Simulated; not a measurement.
# ThIr2: the effect of Hubbard term

The system is ThIr2.

```xyz
6
Lattice="0.0000 3.8210 3.8210 3.8210 0.0000 3.8210 3.8210 3.8210 0.0000" Properties=species:S:1:pos:R:3 pbc="T T T"
Th    5.7315    5.7315    5.7315
Th    3.8210    3.8210    3.8210
Ir    2.8658    0.9553    2.8658
Ir    2.8658    2.8658    0.9553
Ir    0.9553    2.8658    2.8658
Ir    0.9553    0.9553    0.9553
```

Alike in all runs:

- Program: an electronic-structure code
- Task: density of states
- Functional: r2SCAN
- Potentials or basis: built-in PAW
- Cutoff: 500 eV (not typed: the program's choice for these potentials)
- k mesh: 5 × 5 × 5
- Occupations: fermi-dirac, width 0.05 eV
- Spin: no spin polarisation
- Hubbard projectors: ortho-atomic (the default)
- Double counting: fll (the default)

```csv
Hubbard term,pressure (GPa)
none,3.0
"Ir d U = 2 eV, Th f U = 2 eV",5.7
"Ir d U = 3 eV, Th f U = 3 eV",7.1
"Ir d U = 4 eV, Th f U = 4 eV",?
```

Problem. What does the run with Hubbard term Ir d U = 4 eV, Th f U = 4 eV give?

Solution. Pressure 8.5 GPa.

Worked out: A straight line through the other rows of the pressure, of slope 1.36 GPa per eV, extrapolates to 8.4 GPa, against the run's 8.5.

Caveats: the magnetic or orbital state may not be the lowest; spin-orbit coupling is left out, which moves the levels of the heavy elements; the PAW data sets come from PBE, with cores solved anew for the run's functional, which leaves a small shift of forces and pressure; the density of states is complete only up to the lowest level of the last band computed; U without spin polarisation on a metal has little footing (some runs); the U is typed as a test and isn't derived for this compound (some runs).

Timing: 4 timed runs behind this (inputs of 6 atoms) took 13 to 17 s of wall time each, on 2 threads of Arm Neoverse V1. Launch command: `dft run input.yaml --threads 2 --pin off --max-ram 5632MiB --backend cpu --events-out ev --progress --plain --runs-dir out`. The hosts were shared with other jobs. The program was a development build.
